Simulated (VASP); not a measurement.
# CsH (Pm-3m) in VASP: a series of runs, part 3 of 3

VASP 6.6.1. The steps go on from the part before.

## (5) Single point, PBE

The input, INCAR:

```
ADDGRID = F ; ALGO = Normal
EDIFF = 1E-6 ; ENCUT = 550
GGA = PE ; ISIF = 2
ISMEAR = 0 ; LASPH = T
LCHARG = F ; LREAL = F
LWAVE = F ; NBANDS = 12
NELM = 100 ; PREC = Accurate
SIGMA = 0.05
```

The input, KPOINTS:

```
k-points
0
Gamma
  5 5 5
```

The input, POSCAR:

```
CsH
1.0
    3.8184085400      0.0000000000      0.0000000000
    0.0000000000      3.8184085400      0.0000000000
    0.0000000000      0.0000000000      3.8184085400
Cs H
1 1
Direct
    0.0000000000      0.0000000000      0.0000000000
    0.5000000000      0.5000000000      0.5000000000
```

Potentials or basis: VASP PAW PBE potentials, release 64 (Cs_sv, H).

Run with:

```
$ cat potpaw_PBE.64/Cs_sv/POTCAR potpaw_PBE.64/H/POTCAR > POTCAR
$ mpirun -np 1 vasp_std > vasp.out
```

OUTCAR:

```text
EDIFF = 1E-6
   ENCUT = 550
   GGA = PE
   ISIF = 2
   ISMEAR = 0
   LASPH = T
   LREAL = F
   NELM = 100
   PREC = Accurate

 Found     10 irreducible k-points:

 Following reciprocal coordinates:
            Coordinates               Weight
  0.000000  0.000000  0.000000      1.000000
  0.200000  0.000000  0.000000      6.000000
  0.400000  0.000000  0.000000      6.000000
  0.200000  0.200000  0.000000     12.000000
  0.400000  0.200000  0.000000     24.000000
  0.400000  0.400000  0.000000     12.000000
   k-points           NKPTS =     10   k-points in BZ     NKDIM =     10   number of bands    NBANDS=     12
   number of dos      NEDOS =    301   number of ions     NIONS =      2
   total plane-waves  NPLWV =  27000
   dimension x,y,z NGX =    30 NGY =   30 NGZ =   30
   dimension x,y,z NGXF=    60 NGYF=   60 NGZF=   60
   ions per type =               1   1
   NGX,Y,Z   is equivalent  to a cutoff of  13.06, 13.06, 13.06 a.u.
   NGXF,Y,Z  is equivalent  to a cutoff of  26.12, 26.12, 26.12 a.u.
 SYSTEM =  unknown system
   PREC   = accura    normal or accurate (medium, high low for compatibility)
   ISTART =      0    job   : 0-new  1-cont  2-samecut
   ICHARG =      2    charge: 1-file 2-atom 10-const
   ISPIN  =      1    spin polarized calculation?
   LNONCOLLINEAR =      F non collinear calculations
   LSORBIT =      F    spin-orbit coupling
   LASPH  =      T    aspherical Exc in radial PAW
   ENCUT  =  550.0 eV  40.42 Ry    6.36 a.u.   7.30  7.30  7.30*2*pi/ulx,y,z
   NELM   =    100;   NELMIN=  2; NELMDL= -5     # of ELM steps
   EDIFF  = 0.1E-05   stopping-criterion for ELM
   LREAL  =      F    real-space projection
   EDIFFG = 0.1E-04   stopping-criterion for IOM
   NSW    =      0    number of steps for IOM
   IBRION =     -1    ionic relax: 0-MD 1-quasi-New 2-CG
   NFREE  =      0    steps in history (QN), initial steepest desc. (CG)
   ISIF   =      2    stress and relaxation
   ISYM   =      2    0-nonsym 1-usesym 2-fastsym
   POTIM  = 0.5000    time-step for ionic-motion
   TEBEG  =    0.0;   TEEND  =   0.0 temperature during run
   PSTRESS=    0.0 pullay stress
   NELECT =      10.0000    total number of electrons
   NUPDOWN=      -1.0000    fix difference up-down
   EMIN   =  10.00;   EMAX   =-10.00  energy-range for DOS
   EFERMI =   0.00;   METHOD = LEGACY
   ISMEAR =     0;   SIGMA  =   0.05  broadening in eV -4-tet -1-fermi 0-gaus
   EFERMI_NEDOS =   21; number of points for ismear=-14 and -15
   IALGO  =     38    algorithm
   IMIX   =      4    mixing-type and parameters
     AMIX     =   0.40;   BMIX     =  1.00
     AMIX_MAG =   1.60;   BMIX_MAG =  1.00
  volume/ion in A,a.u.               =      27.84       187.85
  Fermi-wavevector in a.u.,A,eV,Ry     =   0.923689  1.745519 11.608509  0.853201
  Thomas-Fermi vector in A             =   2.049353
   LORBIT       =      0    0 simple, 1 ext, 2 COOP (PROOUT), +10 PAW based schemes
   GGA     = PE    functional components
   LHFCALC =     F    Hartree Fock is set to
   AEXX    =    0.0000 exact exchange contribution
   IVDW    =     0    specifies the selected vdW correction
   LEPSILON=     F    determine dielectric tensor
   LRPA    =     F    only Hartree local field effects (RPA)
 non-spin polarized calculation
 Gauss-broadening in eV      SIGMA  =   0.05
  energy-cutoff  :      550.00
  volume of cell :       55.67
 maximum number of plane-waves:      1647
 NGX is ok and might be reduce to    30
   NGX = 15   NGY = 15   NGZ = 15

 number of electron      10.0000003 magnetization

 Free energy of the ion-electron system (eV)
  ---------------------------------------------------
  ext. energy  EPLUGINS =         0.00000000
  ---------------------------------------------------
  free energy    TOTEN  =        -4.44538607 eV

  energy without entropy =       -4.44538607  energy(sigma->0) =       -4.44538607

 E-fermi :   0.5761     XC(G=0):  -7.9424

 val. band max:        0.3015724257   @ k =   0.4000   0.4000   0.4000
 cond. band min:       3.6324390724   @ k =   0.4000   0.0000   0.0000
 fundamental gap:      3.3308666467
 Fermi energy:         0.5761211928

 k-point     1 :       0.0000    0.0000    0.0000
  band No.  band energies     occupation
      1     -21.1323      2.00000
      2      -7.2108      2.00000
      3      -7.2108      2.00000
      4      -7.2108      2.00000
      5      -1.2752      2.00000
      6       4.0518      0.00000
      7       4.0518      0.00000
      8       7.8458      0.00000
      9      10.0913      0.00000
     10      10.0913      0.00000
     11      10.0913      0.00000
     12      11.1140      0.00000

 k-point     2 :       0.2000    0.0000    0.0000
  band No.  band energies     occupation
      1     -21.0799      2.00000
      2      -7.8056      2.00000
      3      -7.1588      2.00000
      4      -7.1588      2.00000
      5      -0.7312      2.00000
      6       4.2807      0.00000
      7       4.5572      0.00000
      8       7.3615      0.00000
      9       8.2879      0.00000
     10       8.2879      0.00000
     11      10.2289      0.00000
     12      11.8656      0.00000

 k-point     3 :       0.4000    0.0000    0.0000
  band No.  band energies     occupation
      1     -20.9924      2.00000
      2      -8.5947      2.00000
      3      -7.0721      2.00000
      4      -7.0721      2.00000
      5       0.2269      2.00000
      6       3.6324      0.00000
      7       4.7385      0.00000
      8       6.9628      0.00000
      9       6.9628      0.00000
     10       9.9016      0.00000
     11      10.4768      0.00000
     12      10.6665      0.00000

 k-point     4 :       0.2000    0.2000    0.0000
  band No.  band energies     occupation
      1     -21.0283      2.00000
      2      -7.7810      2.00000
      3      -7.6756      2.00000
      4      -7.1083      2.00000
      5      -0.3843      2.00000
      6       4.4187      0.00000
      7       5.3981      0.00000
      8       6.5159      0.00000
      9       8.2092      0.00000
     10       8.3311      0.00000
     11       8.9985      0.00000
     12      10.5984      0.00000

 k-point     5 :       0.4000    0.2000    0.0000
  band No.  band energies     occupation
      1     -20.9423      2.00000
      2      -8.4966      2.00000
      3      -7.5976      2.00000
      4      -7.0243      2.00000
      5       0.0544      2.00000
      6       4.1271      0.00000
      7       5.6934      0.00000
      8       6.5254      0.00000
      9       7.2114      0.00000
     10       9.0913      0.00000
     11       9.4532      0.00000
     12      11.1224      0.00000

 k-point     6 :       0.4000    0.4000    0.0000
  band No.  band energies     occupation
      1     -20.8589      2.00000
      2      -8.3405      2.00000
      3      -8.3079      2.00000
      4      -6.9448      2.00000
      5      -0.3629      2.00000
      6       4.7730      0.00000
      7       6.6052      0.00000
      8       7.3563      0.00000
      9       7.6688      0.00000
     10       7.8628      0.00000
     11       8.3107      0.00000
     12      11.1264      0.00000

 [... further k-points ...]

------------------------ aborting loop because EDIFF is reached ----------------------------------------

  FORCE on cell =-STRESS in cart. coord.  units (eV):
  Direction    XX          YY          ZZ          XY          YZ          ZX
  --------------------------------------------------------------------------------------
  -------------------------------------------------------------------------------------
  Total        0.1438778      0.1438778      0.1438778      0.0000000      0.0000000     -0.0000000
  in kB        4.1405426      4.1405426      4.1405426      0.0000000      0.0000000     -0.0000000
  external PRESSURE =       4.1405426 kB  Pullay stress =       0.0000000 kB

 VOLUME and BASIS-vectors are now :
 -----------------------------------------------------------------------------
  energy-cutoff  :      550.00
  volume of cell :       55.67
      direct lattice vectors                 reciprocal lattice vectors
     3.818408540  0.000000000  0.000000000     0.261889211  0.000000000  0.000000000
     0.000000000  3.818408540  0.000000000     0.000000000  0.261889211  0.000000000
     0.000000000  0.000000000  3.818408540     0.000000000  0.000000000  0.261889211

 POSITION                                       TOTAL-FORCE (eV/Angst)
 -----------------------------------------------------------------------------------
      0.00000      0.00000      0.00000         0.000000      0.000000      0.000000
      1.90920      1.90920      1.90920         0.000000      0.000000      0.000000
 -----------------------------------------------------------------------------------
    total drift:                                0.000000     -0.000000     -0.000000

  FREE ENERGIE OF THE ION-ELECTRON SYSTEM (eV)
  ---------------------------------------------------
  free  energy   TOTEN  =        -4.4453860739 eV

  energy  without entropy=       -4.4453860739  energy(sigma->0) =       -4.44538607
```

stdout:

```text
POSCAR found type information on POSCAR CsH
 POSCAR found :  2 types and       2 ions
 scaLAPACK will be used
 LDA part: xc-table for (Slater+PW92), standard interpolation
 POSCAR, INCAR and KPOINTS ok, starting setup
 FFT: planning ... GRIDC
 FFT: planning ... GRID_SOFT
 FFT: planning ... GRID
 WAVECAR not read
 entering main loop
```

Run time: 6.3 s. Hardware: 1 thread of Intel Xeon Platinum 8488C (Sapphire Rapids), shared host; peak memory 0.16 GiB.

These settings aren't checked as converged: the numbers below hold their error.

What came out:

- Free energy: -4.4454 eV
- Pressure: 0.4 GPa
- Band gap on the k mesh: 3.33 eV, indirect (least direct gap 3.41 eV)

Caveat: spin-orbit coupling is left out, which moves the levels of the heavy elements; an odd mesh through Γ misses points on the zone boundary, where band edges often lie.

## (6) The reference run

An earlier run on the cell as given: functional PBE; potentials or basis VASP PAW PBE potentials, release 64 (Cs_sv, H); cutoff 520 eV; k mesh 7 × 7 × 7; occupations fermi-dirac, width 0.05 eV; no spin polarisation.

* Pressure: 0.4 GPa
* Band gap on the k mesh: 3.05 eV, indirect (least direct gap 3.17 eV)
